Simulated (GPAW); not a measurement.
**Ga4Se5 in GPAW: the effect of functional**

Ga4Se5, a slab with vacuum:

```xyz
9
Lattice="3.8575 0.0000 0.0000 0.0000 5.6235 0.0000 0.0000 0.0000 22.9315" Properties=species:S:1:pos:R:3 pbc="T T T"
Ga    1.9287    2.8624    7.5000
Se    0.0000    1.3295    7.5129
Se    1.9287    4.1413    9.5849
Ga    0.0000    0.0507    9.5978
Se    3.8575    1.4571   11.4658
Ga    0.0000    0.0507   13.3337
Se    1.9287    4.1413   13.3467
Se    0.0000    1.3295   15.4186
Ga    1.9287    2.8624   15.4315
```

The cell isn't the ideal one: the (0 1 0) slab of Ga2Se3, cut from the database cell, not relaxed.

Alike in all runs:

* Program: GPAW 26.7.0
* Task: relaxation of the atoms
* Cutoff: 450 eV
* Basis: pw
* k mesh: 4 × 3 × 1
* Occupations: fermi-dirac, width 0.05 eV
* Spin: no spin polarisation

Each run relaxes the cell or the atoms first.

```csv
functional,potentials or basis,gap on the mesh (eV),work function (eV)
LDA,the program's PAW data sets (release 1.2.1) made for this functional,0.15,4.86
PBEsol,PAW data sets generated in the run's folder for this functional,0.13,4.66
RPBE,the program's PAW data sets (release 1.2.1) made for this functional,?,?
```

Task: What does the run with functional RPBE give?

Result: gap on the mesh none; work function 4.57 eV.

Caveats: some runs use coarse meshes; the real-space grid changes only in steps as the cell moves; the Fermi level lies in a gap (some runs).

A k mesh can miss the band edges.

A gap of «none» marks a metal or a gap under the smearing width.

Wall time of the runs with 9 atoms in the input: RPBE relaxation, 11 min; LDA relaxation, 16 min; PBEsol relaxation, 20 min. They ran on one thread of AMD EPYC 7R13 (Zen 3). The times give a sense of scale, and aren't a controlled comparison. The hosts were shared, so the times are rough.
